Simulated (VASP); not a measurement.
# BaF2 (Frankdicksonite) (Fm-3m) in VASP: a series of runs, part 2 of 3

VASP 6.6.1. Earlier steps stand in the parts before.

## 4. Phonons, PBEsol, target pressure -1.5 GPa, at which the enthalpy is minimised

Input file POSCAR:

```
BaF2
1.0
    0.0000000000      3.0882183966      3.0882183966
    3.0882183966     -0.0000000000      3.0882183966
    3.0882183966      3.0882183966      0.0000000000
  Ba              F
     1     2
Direct
     0.0000000000000000    0.0000000000000000    1.0000000000000000
     0.2500000000000000    0.2500000000000000    0.2500000000000000
     0.7500000000000000    0.7500000000000000    0.7500000000000000
```

Input file INCAR.step1:

```
PREC = Accurate
ENCUT = 600
EDIFF = 1E-8
ISMEAR = 0
SIGMA = 0.03
LREAL = False
LASPH = True
NELM = 80
ALGO = Fast
ISIF = 3
LWAVE = False
LCHARG = False
GGA = PS
PSTRESS = -15.0
KPAR = 2
IBRION = 2
NSW = 40
EDIFFG = -0.002
```

Input file INCAR.step2:

```
PREC = Accurate
ENCUT = 600
EDIFF = 1E-8
ISMEAR = 0
SIGMA = 0.03
LREAL = False
LASPH = True
NELM = 80
ALGO = Fast
ISIF = 2
LWAVE = False
LCHARG = False
GGA = PS
PSTRESS = -15.0
KPAR = 2
IBRION = 6
NFREE = 2
POTIM = 0.015
NSW = 1
```

Input file KPOINTS:

```
Automatic mesh
0
Gamma
  8 8 8
```

Potentials or basis: VASP PAW PBE potentials, release 64 (Ba_sv, F).

The run is started by

```bash
cat potpaw_PBE.64/Ba_sv/POTCAR potpaw_PBE.64/F/POTCAR > POTCAR
cp INCAR.step1 INCAR
mpirun -np 2 vasp_std > vasp.out
cp CONTCAR POSCAR
cp INCAR.step2 INCAR
mpirun -np 2 vasp_std > vasp.out
```

OUTCAR:

```text
PREC = Accurate
   ENCUT = 600
   EDIFF = 1E-8
   ISMEAR = 0
   LREAL = False
   LASPH = True
   NELM = 80
   ISIF = 2
   GGA = PS
   PSTRESS = -15.0
   IBRION = 6
   NFREE = 2
   POTIM = 0.015
   NSW = 1

 ion  position               nearest neighbor table
   1  0.000  0.000  0.000-   3 2.70   3 2.70   3 2.70   2 2.70   3 2.70   2 2.70   2 2.70   2 2.70

   2  0.250  0.250  0.250-   1 2.70   1 2.70   1 2.70   1 2.70
   3  0.750  0.750  0.750-   1 2.70   1 2.70   1 2.70   1 2.70

  LATTYP: Found a face centered cubic cell.
 ALAT       =     6.2310511478

  Lattice vectors:

 A1 = (   0.0000000000,   3.1155255739,   3.1155255739)
 A2 = (   3.1155255739,   0.0000000000,   3.1155255739)
 A3 = (   3.1155255739,   3.1155255739,   0.0000000000)
[... 817 lines left out ...]
  -------------------------------------------------------------------------------------
  Total       -0.5764069     -0.5762508     -0.5762508      0.0000000      0.0355079      0.0000000
  in kB      -15.2691816    -15.2650465    -15.2650465      0.0000000      0.9406144      0.0000000
  external PRESSURE =      -0.2664249 kB  Pullay stress =     -15.0000000 kB
[... 22 lines left out ...]
  energy  without entropy=      -17.6398531787  energy(sigma->0) =      -17.63985318

  enthalpy is  TOTEN    =       -18.2060985096 eV   P V=       -0.5662453308

 INTERNAL STRAIN TENSORS FROM DISPLACED ATOMS
 ============================================

 INTERNAL STRAIN TENSOR FOR ION    1 for displacements in x,y,z  (eV/Angst):
          X           Y           Z          XY          YZ          ZX
  --------------------------------------------------------------------------------
  x     0.00000     0.00000     0.00000     0.00000     0.00000     0.00000
  y     0.00000     0.00000     0.00000     0.00000     0.00000     0.00000
  z     0.00000     0.00000     0.00000     0.00000     0.00000     0.00000

 INTERNAL STRAIN TENSOR FOR ION    3 for displacements in x,y,z  (eV/Angst):
          X           Y           Z          XY          YZ          ZX
  --------------------------------------------------------------------------------
  x     0.00000     0.00000     0.00000    -0.00000     2.36943    -0.00000
  y     0.00000     0.00000     0.00000    -0.00000    -0.00000     2.36943
  z     0.00000     0.00000     0.00000     2.36943     0.00000    -0.00000

 Eigenvectors and eigenvalues of the dynamical matrix
 ----------------------------------------------------

   1 f  =    7.117769 THz    44.722260 2PiTHz  237.423207 cm-1    29.436713 meV
             X         Y         Z           dx          dy          dz
      0.000000  0.000000  0.000000    -0.000000   -0.000000    0.000000
      1.557763  1.557763  1.557763    -0.565922    0.423948    0.000000
      4.673288  4.673288  4.673288     0.565922   -0.423948   -0.000000
[... 43 lines left out ...]
   9 f/i=    0.012805 THz     0.080459 2PiTHz    0.427144 cm-1     0.052959 meV
             X         Y         Z           dx          dy          dz
      0.000000  0.000000  0.000000    -0.515023   -0.718243    0.064712
      1.557763  1.557763  1.557763    -0.190413   -0.265547    0.023925
      4.673288  4.673288  4.673288    -0.190413   -0.265547    0.023925

 ELASTIC MODULI CONTR FROM IONIC RELAXATION (kBar)
 Direction    XX          YY          ZZ          XY          YZ          ZX
 --------------------------------------------------------------------------------
 XX           0.0000      0.0000      0.0000      0.0000      0.0000      0.0000
 YY           0.0000      0.0000      0.0000      0.0000      0.0000      0.0000
 ZZ           0.0000      0.0000      0.0000      0.0000      0.0000      0.0000
 XY           0.0000      0.0000      0.0000    -75.5283     -0.0000     -0.0000
 YZ           0.0000      0.0000      0.0000     -0.0000    -75.5283     -0.0000
 ZX           0.0000      0.0000      0.0000     -0.0000     -0.0000    -75.5283
 --------------------------------------------------------------------------------
```

OUTCAR.step1:

```text
PREC = Accurate
   ENCUT = 600
   EDIFF = 1E-8
   ISMEAR = 0
   LREAL = False
   LASPH = True
   NELM = 80
   ISIF = 3
[... 738 lines left out ...]
      4.67329      4.67329      4.67329        -0.000000     -0.000000     -0.000000
 -----------------------------------------------------------------------------------
    total drift:                                0.000000      0.000000      0.000000

  FREE ENERGIE OF THE ION-ELECTRON SYSTEM (eV)
  ---------------------------------------------------
  free  energy   TOTEN  =       -17.6375846398 eV

  energy  without entropy=      -17.6375846398  energy(sigma->0) =      -17.63758464

  enthalpy is  TOTEN    =       -18.2038299707 eV   P V=       -0.5662453308

 reached required accuracy - stopping structural energy minimisation
```

OSZICAR.step1:

```text
N       E                     dE             d eps       ncg     rms          rms(c)
DAV:   1     0.168182951619E+03    0.16818E+03   -0.14305E+04   928   0.157E+03
DAV:   2    -0.120436234953E+02   -0.18023E+03   -0.17692E+03  1200   0.306E+02
DAV:   3    -0.190204074428E+02   -0.69768E+01   -0.69689E+01  1264   0.694E+01
DAV:   4    -0.191499947329E+02   -0.12959E+00   -0.12958E+00  1176   0.799E+00
[... 32 lines left out ...]
RMM:  10    -0.176375845465E+02   -0.34215E-07   -0.13507E-06  1091   0.495E-03    0.220E-04
RMM:  11    -0.176375846044E+02   -0.57930E-07   -0.57240E-07   923   0.292E-03    0.217E-04
RMM:  12    -0.176375846202E+02   -0.15745E-07   -0.25837E-07   868   0.185E-03    0.751E-05
RMM:  13    -0.176375846351E+02   -0.14986E-07   -0.10798E-07   683   0.108E-03    0.265E-05
RMM:  14    -0.176375846398E+02   -0.46998E-08   -0.49792E-08   555   0.704E-04
   2 F= -.18203830E+02 E0= -.18203830E+02  d E =-.712095E-02
```

Run time: 8.5 min. Hardware: 2 MPI ranks of AMD EPYC 7R43 (Zen 3), shared host; peak memory 0.33 GiB.

What came out:

* Relaxed volume: 20.16 Å³/atom
* Relaxed cell: a = 4.406 Å, b = 4.406 Å, c = 4.406 Å, α = 60.00°, β = 60.00°, γ = 60.00°
* Space group after relaxing (to 0.05 Å): Fm-3m (No. 225)
* Highest phonon frequency at Γ, LO-TO splitting left out: 237 cm⁻¹

Step by step:
```tsv
step	energy change (eV)	largest force (eV/Å)	pressure (GPa)	volume (Å³)
1	0.0000	0.0000	0.00	58.91
2	0.0076	0.0000	-1.51	60.48
```

Final structure:
```yaml
crystal:
  lattice:
    - [0.00000, 3.11553, 3.11553]
    - [3.11553, 0.00000, 3.11553]
    - [3.11553, 3.11553, 0.00000]
  atoms:
    - { symbol: Ba, position: [0.00000, 0.00000, 0.00000] }
    - { symbol: F, position: [0.25000, 0.25000, 0.25000] }
    - { symbol: F, position: [0.75000, 0.75000, 0.75000] }
```

Phonon frequencies in cm⁻¹ (negative: imaginary):
| q point | frequencies |
| --- | --- |
| (0.000, 0.000, 0.000) | 0 0 0 173 173 173 237 237 237 |

Caveat: the PAW data sets were made with another functional, which shifts forces and pressure a little. The run has no spin-orbit coupling, so splittings on Ba are missing.

## 5. Dielectric tensor, PBEsol

This run uses another cell than the first one, of 20.16 Å³/atom, 1.027 times its volume.

Input file INCAR:

```
PREC = Accurate
ENCUT = 600
EDIFF = 1E-8
ISMEAR = 0
SIGMA = 0.03
LREAL = False
LASPH = True
NELM = 80
ALGO = Fast
ISIF = 2
LWAVE = False
LCHARG = False
GGA = PS
LEPSILON = True
KPAR = 2
```

Input file KPOINTS:

```
Automatic mesh
0
Monkhorst-Pack
  12 12 12
```

Input file POSCAR:

```
BaF2                                    
1.0
    0.0000000000      3.1155255739      3.1155255739
    3.1155255739      0.0000000000      3.1155255739
    3.1155255739      3.1155255739     -0.0000000000
  Ba              F             
     1     2
Direct
     0.0000000000000000    0.0000000000000000    1.0000000000000000
     0.2500000000000000    0.2500000000000000    0.2500000000000000
     0.7500000000000000    0.7500000000000000    0.7500000000000000
```

Potentials or basis: VASP PAW PBE potentials, release 64 (Ba_sv, F).

The run is started by

```bash
cat potpaw_PBE.64/Ba_sv/POTCAR potpaw_PBE.64/F/POTCAR > POTCAR
mpirun -np 2 vasp_std > vasp.out
```

OUTCAR:

```text
PREC = Accurate
   ENCUT = 600
   EDIFF = 1E-8
   ISMEAR = 0
   LREAL = False
   LASPH = True
   NELM = 80
   ISIF = 2
   GGA = PS
   LEPSILON = True

 ion  position               nearest neighbor table
   1  0.000  0.000  0.000-   3 2.70   3 2.70   3 2.70   2 2.70   3 2.70   2 2.70   2 2.70   2 2.70

   2  0.250  0.250  0.250-   1 2.70   1 2.70   1 2.70   1 2.70
   3  0.750  0.750  0.750-   1 2.70   1 2.70   1 2.70   1 2.70

  LATTYP: Found a face centered cubic cell.
 ALAT       =     6.2310511478

  Lattice vectors:

 A1 = (   0.0000000000,   3.1155255739,   3.1155255739)
 A2 = (   3.1155255739,   0.0000000000,   3.1155255739)
 A3 = (   3.1155255739,   3.1155255739,   0.0000000000)

Analysis of symmetry for initial positions (statically):
=====================================================================
 Subroutine PRICEL returns:
 Original cell was already a primitive cell.

 Routine SETGRP: Setting up the symmetry group for a
 face centered cubic supercell.

 Subroutine GETGRP returns: Found 48 space group operations
 (whereof 48 operations were pure point group operations)
 out of a pool of 48 trial point group operations.

The static configuration has the point symmetry O_h .

Analysis of symmetry for dynamics (positions and initial velocities):
=====================================================================
 Subroutine PRICEL returns:
 Original cell was already a primitive cell.

 Routine SETGRP: Setting up the symmetry group for a
 face centered cubic supercell.

 Subroutine GETGRP returns: Found 48 space group operations
 (whereof 48 operations were pure point group operations)
[... 644 lines left out ...]
 ------------------------------------------------------
           2.526380    -0.000000     0.000000
           0.000000     2.526380     0.000000
          -0.000000     0.000000     2.526380
 ------------------------------------------------------

 Free energy of the ion-electron system (eV)
  ---------------------------------------------------
  ---------------------------------------------------
  free energy    TOTEN  =        -0.24892633 eV

  energy without entropy =       -0.24892633

------------------------ aborting loop because EDIFF is reached ----------------------------------------

--------------------------------------- Ionic step        2  -------------------------------------------

------------------------ aborting loop because EDIFF is reached ----------------------------------------

--------------------------------------- Ionic step        3  -------------------------------------------

 Free energy of the ion-electron system (eV)
  ---------------------------------------------------
  ---------------------------------------------------
  free energy    TOTEN  =        -0.24892633 eV

  energy without entropy =       -0.24892633

------------------------ aborting loop because EDIFF is reached ----------------------------------------

 PIEZOELECTRIC TENSOR FIELD DIRECTION 3  (e Angst)
 -----------------------------------------------------------------------------
     0.00014  0.00000  0.00000           (  0.00000  0.00000  0.00000)
     0.00000  0.00014 -0.00000           (  0.00000  0.00000  0.00000)
     0.00000 -0.00000 -0.00001           (  0.00000  0.00000 -0.00000)

 PIEZOELECTRIC TENSOR FIELD DIRECTION 3  (C/m^2)
 -----------------------------------------------------------------------------
     0.00004  0.00000  0.00000
     0.00000  0.00004 -0.00000
     0.00000 -0.00000 -0.00000

 MACROSCOPIC STATIC DIELECTRIC TENSOR (including local field effects in DFT)
 ------------------------------------------------------
           2.366110    -0.000000     0.000000
           0.000000     2.366110     0.000000
           0.000000     0.000000     2.366110
 ------------------------------------------------------

 PIEZOELECTRIC TENSOR (including local field effects)  for field in x, y, z        (e  Angst)
          XX          YY          ZZ          XY          YZ          ZX
  --------------------------------------------------------------------------------
  x     0.00000     0.00000     0.00000     0.00000     0.00000     0.00000
  y     0.00000     0.00000     0.00000     0.00000     0.00000     0.00000
  z     0.00000     0.00000     0.00000     0.00000     0.00000     0.00000

 PIEZOELECTRIC TENSOR (including local field effects)  for field in x, y, z        (C/m^2)
          XX          YY          ZZ          XY          YZ          ZX
  --------------------------------------------------------------------------------
  x     0.00000     0.00000     0.00000     0.00000     0.00000     0.00000
  y     0.00000     0.00000     0.00000     0.00000     0.00000     0.00000
  z     0.00000     0.00000     0.00000     0.00000     0.00000     0.00000

 BORN EFFECTIVE CHARGES (including local field effects) (in |e|, cummulative output)
 ---------------------------------------------------------------------------------
 ion    1
    1     2.57150     0.00000     0.00000
    2     0.00000     2.57150     0.00000
    3     0.00000     0.00000     2.57150
 ion    2
    1    -1.28575     0.00000     0.00000
    2     0.00000    -1.28575     0.00000
    3     0.00000     0.00000    -1.28575
 ion    3
    1    -1.28575     0.00000     0.00000
    2     0.00000    -1.28575     0.00000
    3     0.00000     0.00000    -1.28575
```

OSZICAR:

```text
N       E                     dE             d eps       ncg     rms          rms(c)
DAV:   1     0.171152144665E+03    0.17115E+03   -0.14203E+04  5824   0.156E+03
DAV:   2    -0.117563599621E+02   -0.18291E+03   -0.17906E+03  7512   0.305E+02
DAV:   3    -0.190300342542E+02   -0.72737E+01   -0.72650E+01  7952   0.702E+01
[... 12 lines left out ...]
RMM:   8    -0.248909003882E+00    0.23784E-04   -0.36977E-06 33407   0.662E-03    0.875E-04
RMM:   9    -0.248927714181E+00   -0.18710E-04   -0.60057E-07 31084   0.288E-03    0.187E-04
RMM:  10    -0.248922203084E+00    0.55111E-05   -0.76093E-07 35361   0.905E-04    0.150E-04
RMM:  11    -0.248925634468E+00   -0.34314E-05   -0.15591E-07 32124   0.333E-04    0.405E-05
RMM:  12    -0.248926237898E+00   -0.60343E-06    0.26783E-08 26329   0.111E-04    0.111E-05
RMM:  13    -0.248926327372E+00   -0.89474E-07   -0.54015E-09 14586   0.567E-05    0.279E-06
```

It took 59 min on 2 MPI ranks of AMD EPYC 7R43 (Zen 3), shared host; peak memory 1.3 GiB.

Results:

```
Electronic dielectric tensor (diagonal) : 2.37
Born charges (mean of the diagonal)     : Ba +2.57; F -1.29 e
```

Levels at points of the mesh, in eV from the valence-band top:
```
           k point  band 9  band 10  band 11  band 12  band 13  band 14  band 15  band 16
(0.04, 0.04, 0.04)   -1.46    -0.09    -0.08    -0.08     6.61     9.05     9.05    11.18
```

Electronic dielectric tensor:
```
2.37 0.00 0.00
0.00 2.37 0.00
0.00 0.00 2.37
```

Born effective charge tensors (e):
atom 1, Ba
```
2.57 0.00 0.00
0.00 2.57 0.00
0.00 0.00 2.57
```
atom 2, F
```
-1.29  0.00  0.00
 0.00 -1.29  0.00
 0.00  0.00 -1.29
```
atom 3, F
```
-1.29  0.00  0.00
 0.00 -1.29  0.00
 0.00  0.00 -1.29
```

Caveat: the PAW data sets were made with another functional, which shifts forces and pressure a little. Spin-orbit coupling is left out, which matters for the levels of Ba.

(Part 2 of 3 ends here.)
